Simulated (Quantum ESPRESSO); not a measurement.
**ZnPt: equation of state with r2SCAN**

The system is ZnPt.

```
CELL_PARAMETERS angstrom
2.86400 0.00000 0.00000
0.00000 2.86400 0.00000
0.00000 0.00000 3.51000
ATOMIC_POSITIONS crystal
Pt 0.00000 0.00000 0.00000
Zn 0.50000 0.50000 0.50000
```

```
Program             : Quantum ESPRESSO 7.5
Task                : equation of state
Functional          : r2SCAN
Potentials or basis : SG15 PBE 1.2
Cutoff              : 952 eV
Density cutoff      : 3810 eV
k mesh              : 4 × 4 × 4
Occupations         : fermi-dirac, width 0.05 eV
Spin                : no spin polarisation
```

```
Equilibrium volume                        : 14.22 Å³/atom
Bulk modulus at fixed shape and positions : 195 GPa
Pressure derivative of the bulk modulus   : 5.0
```

Energy against volume, from the lowest point:
```
volume (Å³/atom)  energy (meV/atom)
          13.532              21.63
          13.820               6.60
          14.107               0.00
          14.395               0.81
          14.683               8.22
          14.971              21.42
          15.259              39.86
```

All runs of the series together: 7.8 min on 2 threads of Arm Neoverse N1, on a shared host.

Caveat: the k mesh is coarse (spacing up to 0.55 Å⁻¹), so the values aren't converged; the potentials were made for another functional, which shifts forces and pressure; the cell was scaled at fixed shape and fractional positions, which overstates the stiffness of a crystal with free parameters, most of all of layers and chains. The run has no spin-orbit coupling, so splittings on Pt are missing.
